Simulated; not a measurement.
Sr₃ScB₃O₉, one structure, two calculations

Cell: a structure deposited in the COD whose atoms were relaxed with PBE, the cell held.

Space group R-3:H (No. 148); a = 12.1350, c = 9.1840 Å, γ = 120.00°.

```csv
site,Wyckoff,site symmetry,x,y,z
Sr,18f,1,0.7070,0.8038,0.6419
Sc7,3b,-3.,0.0000,0.0000,0.5000
Sc8,3a,-3.,0.0000,0.0000,0.0000
B,18f,1,0.1936,0.1370,0.7667
O15,18f,1,0.4889,0.7009,0.5277
O21,18f,1,0.6718,0.5984,0.5189
O27,18f,1,0.0528,0.1652,0.3807
```

One atom of each set is listed; the run and its k-mesh use a cell of 32 atoms with edges of 7.65, 7.65, 7.65 Å.

First run. Level of theory: DFT, PBE, plane waves and PAW, scalar-relativistic, 420 eV cutoff, Γ-centred 3×3×3 k-points, Fermi–Dirac smearing 0.02 eV.

| site | V_zz (10²¹ V/m²) | η |
| --- | --- | --- |
| Sr | -4.41 | 0.51 |
| Sc7 | 1.33 | 0.00 |
| Sc8 | -1.09 | 0.00 |
| B | 2.56 | 0.17 |
| O15 | -5.83 | 0.76 |
| O21 | -6.20 | 0.45 |
| O27 | -5.58 | 0.80 |

Second run. The same atoms and settings, except that spin–orbit coupling is included (fully relativistic PAW files).

Problem. Given the first result, estimate the second.

Solution. 

| site | V_zz | η | change of V_zz |
| --- | --- | --- | --- |
| Sr | -4.41 | 0.51 | 0.00 |
| Sc7 | 1.33 | 0.00 | 0.00 |
| Sc8 | -1.09 | 0.00 | 0.00 |
| B | 2.56 | 0.17 | 0.00 |
| O15 | -5.83 | 0.76 | 0.00 |
| O21 | -6.20 | 0.45 | 0.00 |
| O27 | -5.58 | 0.80 | 0.00 |

No V_zz moves by more than 0.01.

Run times: of two timed runs behind this (inputs of 32 atoms), the shorter took 2.3 min of wall time and the longer 8.6 min, on one thread of Arm Neoverse V2. Launch command: `dft run input.yaml --threads 1 --pin off --max-ram 3072MiB --backend cpu --events-out ev --progress --plain --runs-dir out`. The hosts were shared with other jobs. The program was a development build.
